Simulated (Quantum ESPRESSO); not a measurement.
MoW:

```xyz
2
Lattice="1.5793 -2.2343 0.0000 1.5793 2.2343 0.0000 0.0000 0.0000 4.4866" Properties=species:S:1:pos:R:3 pbc="T T T"
W     1.5793    0.0000    2.2433
Mo    0.0000    0.0000    0.0000
```

The cell comes from a database or a generator and needn't be the stable form of this composition.

```yaml
Program: Quantum ESPRESSO 7.5
Task: relaxation of cell and atoms
Functional: PBEsol
Dispersion: D3
Potentials_or_basis: GBRV 1.5 PBEsol
Cutoff: 762 eV
Density_cutoff: 6095 eV
k_mesh: 8 × 8 × 5
Occupations: fermi-dirac, width 0.05 eV
Spin: no spin polarisation
```

At the start: pressure -10.9 GPa; volume 15.83 Å³/atom.

Task: How do energy, volume and symmetry change on relaxing?

Result: Over 20 steps the energy falls by 21.4 meV/atom and the volume is 15.25 Å³/atom (-3.7 %); space group Cmmm (No. 65, to 0.05 Å).

Step by step:
```csv
step,energy change (eV),largest force (eV/Å),pressure (GPa),volume (Å³)
1,0.0000,0.0000,-10.92,31.66
2,-0.0279,0.0000,-6.43,31.15
3,-0.0414,0.0000,1.32,30.37
4,-0.0415,0.0000,1.17,30.38
5,-0.0418,0.0000,0.89,30.41
6,-0.0421,0.0000,0.51,30.45
7,-0.0424,0.0000,0.08,30.49
8,-0.0425,0.0000,-0.31,30.53
9,-0.0426,0.0000,-0.60,30.55
10,-0.0426,0.0000,-0.74,30.57
11,-0.0427,0.0000,-0.71,30.57
12,-0.0428,0.0000,-0.50,30.55
13,-0.0428,0.0000,-0.13,30.51
14,-0.0428,0.0000,-0.12,30.51
15,-0.0428,0.0000,-0.11,30.51
16,-0.0428,0.0000,-0.09,30.51
17,-0.0428,0.0000,-0.07,30.50
18,-0.0428,0.0000,-0.05,30.50
19,-0.0428,0.0000,-0.02,30.50
20,-0.0428,0.0000,0.00,30.50
```

Final structure:
```xyz
2
Lattice="1.5609 -2.2223 0.0000 1.5609 2.2223 0.0000 0.0000 0.0000 4.3958" Properties=species:S:1:pos:R:3 pbc="T T T"
W     1.5609    0.0000    2.1979
Mo    0.0000    0.0000    0.0000
```

Caveat: pairwise dispersion overbinds metals, which lowers pressure and volume.

The PBEsol+D3 cell relaxation behind this (2 atoms in its input) took 5.3 min on 2 MPI ranks of Arm Neoverse V2. The host was shared with other jobs.
